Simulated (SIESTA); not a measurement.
Sb:

```
Sb
1.0
    -1.57654    1.57654    2.71194
     1.57654   -1.57654    2.71194
     1.57654    1.57654   -2.71194
Sb
1
Direct
  0.00000 0.00000 0.00000
```

This isn't the form of Sb at room conditions, which is rhombohedral.

* Program: SIESTA 5.4.2
* Task: relaxation of cell and atoms
* Functional: vdW-DF2
* Potentials or basis: PseudoDojo 0.4 standard (PBE files)
* Basis: DZP (energy shift 0.003 Ry; two zetas on semicore shells)
* Grid cutoff: 500 Ry
* Energy shift: 0.003 Ry
* k mesh: 12 × 12 × 12
* Occupations: fermi-dirac, width 0.05 eV
* Spin: no spin polarisation

At the start: pressure 12.8 GPa; volume 26.96 Å³/atom.

How do energy, volume and symmetry change on relaxing?

Over 19 steps the energy falls by 238.2 meV/atom and the volume is 34.65 Å³/atom (+28.5 %); space group I4/mmm (No. 139, to 0.05 Å).

The path:
| step | energy change (eV) | largest force (eV/Å) | pressure (GPa) | volume (Å³) |
| --- | --- | --- | --- | --- |
| 1 | 0.0000 | 0.0000 | 12.80 | 26.96 |
| 2 | -0.0674 | 0.0000 | 9.97 | 27.91 |
| 3 | -0.1446 | 0.0000 | 6.23 | 29.46 |
| 4 | -0.1925 | 0.0000 | 3.01 | 31.16 |
| 5 | -0.2109 | 0.0000 | 0.40 | 32.93 |
| 6 | -0.2025 | 0.0000 | -1.63 | 34.76 |
| 7 | -0.2112 | 0.0000 | 0.01 | 33.24 |
| 8 | -0.2165 | 0.0000 | 0.02 | 33.38 |
| 9 | -0.2232 | 0.0000 | 0.06 | 33.50 |
| 10 | -0.2266 | 0.0000 | 0.15 | 33.61 |
| 11 | -0.2277 | 0.0000 | 0.33 | 33.71 |
| 12 | -0.2311 | 0.0000 | 0.47 | 33.79 |
| 13 | -0.2352 | 0.0000 | 0.72 | 33.86 |
| 14 | -0.2359 | 0.0000 | 0.97 | 33.91 |
| 15 | -0.2362 | 0.0000 | 0.85 | 33.89 |
| 16 | -0.2380 | 0.0000 | 0.09 | 34.65 |
| 17 | -0.2380 | 0.0000 | 0.16 | 34.57 |
| 18 | -0.2370 | 0.0000 | -0.32 | 34.77 |
| 19 | -0.2382 | 0.0000 | 0.00 | 34.65 |

Final structure:
```
CELL_PARAMETERS angstrom
-1.61843 1.62624 3.28920
1.62624 -1.61843 3.28920
1.61930 1.61930 -3.28466
ATOMIC_POSITIONS crystal
Sb 0.00000 0.00000 0.00000
```

Caveat: the volume moved by over 15 %; the potentials were made for another functional, which shifts forces and pressure; the basis of atomic orbitals isn't converged, which shifts pressures, moduli and gaps.

Time and hardware: the vdW-DF2 cell relaxation behind this took 5.6 min of wall time on one thread of Arm Neoverse V2. Launch command: `siesta < Sb.fdf > Sb.out 2>&1`. The host was shared with other jobs.
